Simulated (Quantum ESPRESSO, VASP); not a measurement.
SiC: highest zone-centre phonon by level of theory

```
Si C
1.0
     0.00000    2.17900    2.17900
     2.17900    0.00000    2.17900
     2.17900    2.17900    0.00000
Si C
1 1
Cartesian
  0.0000 0.0000 0.0000
  3.2685 3.2685 3.2685
```

| rung | level | program and potentials | cutoff (eV) | k mesh | smearing | task | highest zone-centre phonon (cm⁻¹) | notes |
| --- | --- | --- | --- | --- | --- | --- | --- | --- |
| LDA | LDA | Quantum ESPRESSO, GBRV 1.5 LDA | 612 | 6 × 6 × 6, shifted | fermi-dirac 0.05 | phonons | 798 | cell relaxed first (10.14 Å³/atom) |
| LDA | LDA | Quantum ESPRESSO, PseudoDojo 0.4.1 SR LDA standard | 1116 | 6 × 6 × 6, shifted | fermi-dirac 0.05 | phonons and Raman activities | 798 | cell relaxed first (10.11 Å³/atom) |
| LDA | LDA | VASP, LDA PAW files C, Si, 600 eV | 600 | 7 × 7 × 7 | fermi-dirac 0.05 | phonons | 797 | cell relaxed first (10.15 Å³/atom) |
| GGA | PBE | Quantum ESPRESSO, SSSP 1.3 efficiency PBE | 748 | 6 × 6 × 6, shifted | fermi-dirac 0.05 | phonons | 776 | cell relaxed first (10.51 Å³/atom) |
| GGA | PBE | VASP, PBE PAW files C, Si, 520 eV | 520 | 10 × 10 × 10 | fermi-dirac 0.05 | Born charges and dielectric tensor | 788 | - |
| GGA | PBE | VASP, PBE PAW files C, Si, 600 eV | 600 | 7 × 7 × 7 | fermi-dirac 0.05 | phonons | 775 | cell relaxed first (10.49 Å³/atom) |
| GGA + dispersion | PBE+D2 | Quantum ESPRESSO, PseudoDojo 0.4.1 SR PBE standard | 1116 | 6 × 6 × 6, shifted | fermi-dirac 0.05 | phonons | 793 | cell relaxed first (10.32 Å³/atom) |
| GGA + dispersion | PBE+D3(BJ) | Quantum ESPRESSO, PseudoDojo 0.4.1 SR PBE standard | 1116 | 6 × 6 × 6, shifted | fermi-dirac 0.05 | phonons | 796 | cell relaxed first (10.28 Å³/atom) |
| GGA | RPBE | Quantum ESPRESSO, PseudoDojo 0.4.1 SR PBE standard | 1116 | 6 × 6 × 6, shifted | fermi-dirac 0.05 | phonons | 774 | potentials made for PBE; cell relaxed first (10.54 Å³/atom) |
| non-local van der Waals functional | rev-vdW-DF2 | Quantum ESPRESSO, PseudoDojo 0.4.1 SR PBE standard | 1116 | 6 × 6 × 6, shifted | fermi-dirac 0.05 | phonons | 779 | potentials made for PBE; cell relaxed first (10.50 Å³/atom) |
| non-local van der Waals functional | vdW-DF-cx | Quantum ESPRESSO, PseudoDojo 0.4.1 SR PBE standard | 1116 | 6 × 6 × 6, shifted | fermi-dirac 0.05 | phonons | 792 | potentials made for PBE |
| meta-GGA | r2SCAN | VASP, PBE PAW files C, Si, 600 eV | 600 | 7 × 7 × 7 | gaussian 0.05 | phonons | 799 | potentials made for PBE; cell relaxed first (10.32 Å³/atom) |

All rows: no spin polarisation. Smearing widths are in eV. The cell comes from a database and isn't always the measured one. Meshes differ between rows, which moves values too. All levels ran on this one cell, unrelaxed unless noted. Frequencies are at q = 0 without the long-range field, so in polar crystals they are those of transverse modes; the cell's volume weighs on them. Meshes are those of the run's cell of 2 atoms unless a note names another. Runs on faulty files, with rough fits or with known faults for this quantity aren't shown. No row holds spin-orbit coupling.

By rung: LDA in relaxed cells 797 to 798; GGA in relaxed cells 774 to 776; GGA 788; GGA + dispersion in relaxed cells 793 to 796; non-local van der Waals functional in relaxed cells 779; non-local van der Waals functional 792; meta-GGA in relaxed cells 799 (cm⁻¹).

The optical mode stretches the Si–C bonds, with the two sublattices moving against each other, and its high frequency reflects stiff, directional sp³ bonding and the light carbon atom. The main trend follows bond length: the compact LDA cells give 797 to 798 cm⁻¹, the expanded PBE and RPBE cells 774 to 776 cm⁻¹, because stretching an anharmonic covalent bond lowers its curvature. PBE itself rises to 788 cm⁻¹ in the smaller listed cell, so much of its softness probably comes from its overlong bonds. The higher values with D2 and D3(BJ) fit the same picture, though a direct dispersion contribution to the force constants is also possible.

r2SCAN clearly breaks the volume order: it gives the highest frequency, 799 cm⁻¹, at 10.32 Å³/atom, where PBE+D2 gives 793 cm⁻¹. This suggests a stiffer bond at a given length. Its near-coincidence with LDA therefore doesn't show that the two describe the bond alike, since they reach similar frequencies at different volumes.

Cost: wall time, on one thread of various Arm Neoverse and Intel Xeon processors: RPBE phonon run in Quantum ESPRESSO, 56 s on one thread; PBE+D2 phonon run in Quantum ESPRESSO, 1.8 min on one thread; rev-vdW-DF2 phonon run in Quantum ESPRESSO, 6 min on one thread. Each time covers all that its run computed. The hosts were shared, so the times are rough. The version of Quantum ESPRESSO was 7.5.
